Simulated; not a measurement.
# Two inputs for K₂H₄Pt

Cell: a Materials Project structure (computed, not necessarily an observed phase).

Space group P4_2/mnm (No. 136); a = 5.5779, c = 8.1116 Å.

| site | Wyckoff | site symmetry | x | y | z |
| --- | --- | --- | --- | --- | --- |
| K | 4d | -4.. | 0.5000 | 0.0000 | 0.2500 |
| H5 | 4f | m.2m | 0.2092 | 0.2092 | 0.0000 |
| H7 | 4e | 2.mm | 0.0000 | 0.0000 | 0.2033 |
| Pt | 2a | m.mm | 0.0000 | 0.0000 | 0.0000 |

One atom of each set is listed.

Reference run. The numbers come from a DFT calculation (PBE, plane waves and PAW, scalar-relativistic, 420 eV cutoff, Γ-centred 6×6×4 k-points, Fermi–Dirac smearing 0.05 eV).

Q: The input is changed as follows: `basis.ecutwfc`: not typed → 36.7 Ry. What happens to V_zz (10²¹ V/m²) and η?

A: 

```json
{"site": "K", "V_zz reference": "0.68", "η reference": "0.00", "V_zz changed": "0.68", "η changed": "0.00"}
{"site": "H5", "V_zz reference": "1.21", "η reference": "0.04", "V_zz changed": "1.21", "η changed": "0.04"}
{"site": "H7", "V_zz reference": "1.21", "η reference": "0.03", "V_zz changed": "1.21", "η changed": "0.04"}
{"site": "Pt", "V_zz reference": "70.3", "η reference": "0.01", "V_zz changed": "70.3", "η changed": "0.01"}
```

No V_zz moves by more than 0.01. SCF iterations: 6 and 6.

On the reference run: Spin–orbit coupling is left out, which by the program's warning shifts gradients at and beside heavy atoms such as Pt by some per cent, and by up to a factor of two.

Timing: of two timed runs behind this (inputs of 14 atoms), the shorter took 33 s of wall time and the longer 39 s, on one thread of Arm Neoverse V2. Launch command: `dft run input.yaml --threads 1 --pin off --max-ram 2560MiB --backend cpu --events-out ev --progress --plain --runs-dir out`. The hosts were shared with other jobs. The program was a development build.
